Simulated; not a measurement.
**TeRh: computed DOS**

```cif
data_structure
_symmetry_space_group_name_H-M 'P6_3/mmc'
_symmetry_Int_Tables_number 194
_cell_length_a 4.0271
_cell_length_b 4.0271
_cell_length_c 5.6937
_cell_angle_alpha 90.000
_cell_angle_beta 90.000
_cell_angle_gamma 120.000
_cell_volume 79.97
loop_
_atom_site_label
_atom_site_type_symbol
_atom_site_symmetry_multiplicity
_atom_site_Wyckoff_symbol
_atom_site_fract_x
_atom_site_fract_y
_atom_site_fract_z
_atom_site_occupancy
Te1 Te 2 c 0.33333 0.66667 0.25000 1
Rh1 Rh 2 a 0.00000 0.00000 0.00000 1
```

The runs use the primitive cell with vectors (4.027, 0.000, 0.000), (-2.014, 3.488, 0.000), (0.000, 0.000, 5.694) Å, to which the k mesh refers.

The cell is the one relaxed in the Materials Project (mp-1628), not relaxed further here; entries there can be hypothetical.

No spin–orbit coupling, which matters for the heavy atoms here.

The calculation used DFT, r2SCAN, all-electron LAPW, scalar-relativistic.

Sampling and basis: a Γ-centred 10×10×6 k mesh, Fermi–Dirac smearing of 0.03 eV, basis error target 1 meV/atom, no spin polarisation.

Task: Which of the resolved shells contributes most within 0.3 eV of the Fermi level?

Result: Rh 4d, with 60 % of all states there; Te 5p follows with 29 %.

Task: Where is the centre of the filled Rh 4d states between -14 eV and the top of the filled states?

Result: -2.96 eV from the Fermi level.

Task: Tabulate the density of states.

Result: States per eV and cell, averaged over 0.4 eV, from -7.4 to 5.6 eV, with energies (bin centres) from the Fermi level; empty bins are left out. The partial columns, the largest 4 alone, are projections on Löwdin-orthogonalised atomic shells (those that the program's projection atoms carry: the occupied ones and, for some elements, an empty d or f shell; other empty shells have no column), summed over atoms of an element. Weights on diffuse s and p shells depend on that basis and aren't pure angular character.
```json
{"E (eV)": "-7.3", "total": "0.01", "Rh 4d": "0.00", "Te 5p": "0.01", "Rh 5s": "0.00", "Te 5s": "0.00"}
{"E (eV)": "-6.9", "total": "1.42", "Rh 4d": "0.24", "Te 5p": "0.88", "Rh 5s": "0.24", "Te 5s": "0.03"}
{"E (eV)": "-6.5", "total": "3.32", "Rh 4d": "0.64", "Te 5p": "2.21", "Rh 5s": "0.37", "Te 5s": "0.06"}
{"E (eV)": "-6.1", "total": "2.44", "Rh 4d": "0.65", "Te 5p": "1.55", "Rh 5s": "0.17", "Te 5s": "0.05"}
{"E (eV)": "-5.7", "total": "2.36", "Rh 4d": "0.89", "Te 5p": "1.29", "Rh 5s": "0.11", "Te 5s": "0.04"}
{"E (eV)": "-5.3", "total": "3.89", "Rh 4d": "1.79", "Te 5p": "1.91", "Rh 5s": "0.12", "Te 5s": "0.04"}
{"E (eV)": "-4.9", "total": "3.75", "Rh 4d": "1.69", "Te 5p": "1.87", "Rh 5s": "0.12", "Te 5s": "0.03"}
{"E (eV)": "-4.5", "total": "3.94", "Rh 4d": "1.87", "Te 5p": "1.93", "Rh 5s": "0.06", "Te 5s": "0.03"}
{"E (eV)": "-4.1", "total": "6.40", "Rh 4d": "3.38", "Te 5p": "2.77", "Rh 5s": "0.09", "Te 5s": "0.06"}
{"E (eV)": "-3.7", "total": "3.17", "Rh 4d": "1.69", "Te 5p": "1.37", "Rh 5s": "0.03", "Te 5s": "0.02"}
{"E (eV)": "-3.3", "total": "2.26", "Rh 4d": "1.83", "Te 5p": "0.38", "Rh 5s": "0.01", "Te 5s": "0.01"}
{"E (eV)": "-2.9", "total": "2.45", "Rh 4d": "2.27", "Te 5p": "0.12", "Rh 5s": "0.01", "Te 5s": "0.00"}
{"E (eV)": "-2.5", "total": "3.98", "Rh 4d": "3.81", "Te 5p": "0.07", "Rh 5s": "0.02", "Te 5s": "0.00"}
{"E (eV)": "-2.1", "total": "7.86", "Rh 4d": "7.25", "Te 5p": "0.32", "Rh 5s": "0.13", "Te 5s": "0.04"}
{"E (eV)": "-1.7", "total": "6.38", "Rh 4d": "5.71", "Te 5p": "0.43", "Rh 5s": "0.09", "Te 5s": "0.06"}
{"E (eV)": "-1.3", "total": "3.88", "Rh 4d": "3.21", "Te 5p": "0.48", "Rh 5s": "0.07", "Te 5s": "0.06"}
{"E (eV)": "-0.9", "total": "3.37", "Rh 4d": "2.24", "Te 5p": "0.89", "Rh 5s": "0.06", "Te 5s": "0.10"}
{"E (eV)": "-0.5", "total": "2.35", "Rh 4d": "1.45", "Te 5p": "0.73", "Rh 5s": "0.04", "Te 5s": "0.08"}
{"E (eV)": "-0.1", "total": "1.99", "Rh 4d": "1.23", "Te 5p": "0.54", "Rh 5s": "0.03", "Te 5s": "0.13"}
{"E (eV)": "0.3", "total": "3.27", "Rh 4d": "1.81", "Te 5p": "1.07", "Rh 5s": "0.06", "Te 5s": "0.25"}
{"E (eV)": "0.7", "total": "1.45", "Rh 4d": "0.69", "Te 5p": "0.61", "Rh 5s": "0.02", "Te 5s": "0.08"}
{"E (eV)": "1.1", "total": "2.05", "Rh 4d": "0.87", "Te 5p": "0.92", "Rh 5s": "0.07", "Te 5s": "0.11"}
{"E (eV)": "1.5", "total": "2.58", "Rh 4d": "1.02", "Te 5p": "1.29", "Rh 5s": "0.06", "Te 5s": "0.08"}
{"E (eV)": "1.9", "total": "2.17", "Rh 4d": "0.82", "Te 5p": "1.12", "Rh 5s": "0.07", "Te 5s": "0.04"}
{"E (eV)": "2.3", "total": "2.45", "Rh 4d": "0.83", "Te 5p": "1.36", "Rh 5s": "0.08", "Te 5s": "0.02"}
{"E (eV)": "2.7", "total": "0.75", "Rh 4d": "0.25", "Te 5p": "0.44", "Rh 5s": "0.01", "Te 5s": "0.00"}
{"E (eV)": "3.1", "total": "0.04", "Rh 4d": "0.01", "Te 5p": "0.03", "Rh 5s": "0.00", "Te 5s": "0.00"}
{"E (eV)": "3.5", "total": "0.09", "Rh 4d": "0.01", "Te 5p": "0.01", "Rh 5s": "0.04", "Te 5s": "0.00"}
{"E (eV)": "3.9", "total": "0.41", "Rh 4d": "0.02", "Te 5p": "0.06", "Rh 5s": "0.17", "Te 5s": "0.01"}
{"E (eV)": "4.3", "total": "1.13", "Rh 4d": "0.07", "Te 5p": "0.14", "Rh 5s": "0.47", "Te 5s": "0.02"}
{"E (eV)": "4.7", "total": "1.95", "Rh 4d": "0.11", "Te 5p": "0.26", "Rh 5s": "0.75", "Te 5s": "0.02"}
{"E (eV)": "5.1", "total": "2.43", "Rh 4d": "0.10", "Te 5p": "0.36", "Rh 5s": "0.75", "Te 5s": "0.05"}
{"E (eV)": "5.5", "total": "2.12", "Rh 4d": "0.08", "Te 5p": "0.30", "Rh 5s": "0.62", "Te 5s": "0.07"}
```

Run time: the run behind this (4 atoms in its input) took 89 s of wall time on one thread of Intel Xeon Platinum 8488C (Sapphire Rapids). Launch command: `dft run input.yaml --threads 1 --pin off --max-ram 4096MiB --backend cpu --events-out ev --progress --plain --runs-dir out`. The host was shared, so the time is rough. The program was a development build.
